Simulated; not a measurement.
# What strain does to BaMg₂Sb₂ (P-3m1)

BaMg₂Sb₂ (started from an entry of an open crystallographic database), relaxed with r2SCAN. It is trigonal, P-3m1 (No. 164); a = 4.790 Å, c = 8.191 Å in the conventional setting, 32.56 Å³ an atom. Ba has 6 Sb at 3.54 Å; Mg has 4 Sb at 2.90 Å; Sb has 4 Mg at 2.90 Å and 3 Ba at 3.54 Å.

The axes x, y and z are those of this cell:
```
Ba Mg Sb
1.0
     4.79042    0.00000    0.00000
    -2.39521    4.14863    0.00000
     0.00000    0.00000    8.19131
Ba Mg Sb
1 2 2
Direct
  0.00000 0.00000 0.00000
  0.33333 0.66667 0.62311
  0.66667 0.33333 0.37689
  0.33333 0.66667 0.26924
  0.66667 0.33333 0.73076
```

Unstrained: With PBE the valence top lies at Γ and the conduction bottom at M, 0.875 eV higher; the smallest vertical gap, at Γ, is 1.495 eV. r2SCAN gives an indirect gap of 1.201 eV, from Γ to M; the least direct gap is 1.975 eV at L. The HSE06 gap is indirect, 1.369 eV (Γ to M), below the direct gap of 2.120 eV at Γ. Meshes: PBE 6×6×4, r2SCAN 6×6×4, HSE06 6×6×2. Strains are changes of length per length, and xy shears are angles. After each strain the atoms were relaxed again with r2SCAN in this cell and within any symmetry left, so distortions that break it or need a larger cell weren't tested; points keep the names that they have in the unstrained zone. No spin polarisation and no zero-point or thermal motion.

Changes of the least gap in eV (an overlap counts as a negative gap):
```json
{"strain": "epitaxial +5.79 % in the xy plane, free normal strain -3.40 %", "volume change (%)": "+8.1", "space group": "P-3m1", "PBE": "-0.113", "r2SCAN": "-0.157", "HSE06": "-0.138", "energy rise, r2SCAN (meV/atom)": "50.5"}
{"strain": "uniaxial +5.09 % along x", "volume change (%)": "+5.1", "space group": "C2/m", "PBE": "-0.228", "r2SCAN": "-0.238", "HSE06": "-0.244", "energy rise, r2SCAN (meV/atom)": "18.4"}
{"strain": "xy shear, engineering strain (angle) +1.53 %", "volume change (%)": "0.0", "space group": "P-1", "PBE": "-0.081", "r2SCAN": "-0.085", "HSE06": "-0.086", "energy rise, r2SCAN (meV/atom)": "0.6"}
```

Epitaxial +5.79 % in the xy plane, free normal strain -3.40 %. HSE06: the gap goes from 1.369 to 1.231 eV (-0.138 eV); with r2SCAN the top three valence levels at Γ, grouped 2+1 from the top over 80 meV, become 1+2 over 161 meV. Stress change with r2SCAN, compression positive: xx -3.89, yy -3.89, zz 0.00 GPa.

Uniaxial +5.09 % along x, other directions held. HSE06: the gap goes from 1.369 to 1.125 eV (-0.244 eV); the M points, equivalent before, split by 263 meV, and the conduction bottom lies at those like (0, 1/2, 0); with r2SCAN the top three valence levels at Γ, grouped 2+1 from the top over 80 meV, become 1+1+1 over 191 meV. Stress change with r2SCAN, compression positive: xx -3.39, yy -0.94, zz -0.91, yz +0.26 GPa.

Xy shear, engineering strain (angle) +1.53 %. HSE06: the gap goes from 1.369 to 1.283 eV (-0.086 eV); the M points, equivalent before, split by 93 meV, and the conduction bottom lies at those like (-1/2, -1/2, 0); with r2SCAN the top three valence levels at Γ, grouped 2+1 from the top over 80 meV, become 1+1+1 over 118 meV. Stress change with r2SCAN, compression positive: xx 0.00, yy +0.01, zz +0.01, xy -0.42, xz +0.11 GPa.

No spin-orbit coupling is included; it can move band edges with weight on the heavy atoms by tenths of an eV.

The meshes of the hybrids are coarse, so their gaps aren't converged to the digits shown.

The splittings at Γ are without spin-orbit coupling, which is tenths of an eV in such compounds, regroups them and changes the shifts of the gap.

Wall time of the runs with 5 atoms in the input: PBE single point (4 runs), 1.6 to 5.7 s each; r2SCAN single point (4 runs), 4.3 to 11 s each; HSE06 single point (4 runs), 90 s to 2.5 min each. They ran on 4 threads of Intel Xeon 6975P-C (Granite Rapids). Launch command: `dft run input.yaml --threads 4 --pin off --max-ram 4608MiB --backend cpu --events-out ev --progress --plain --runs-dir out`. Each time covers all that its run computed. The hosts were shared, and the program was a development build.
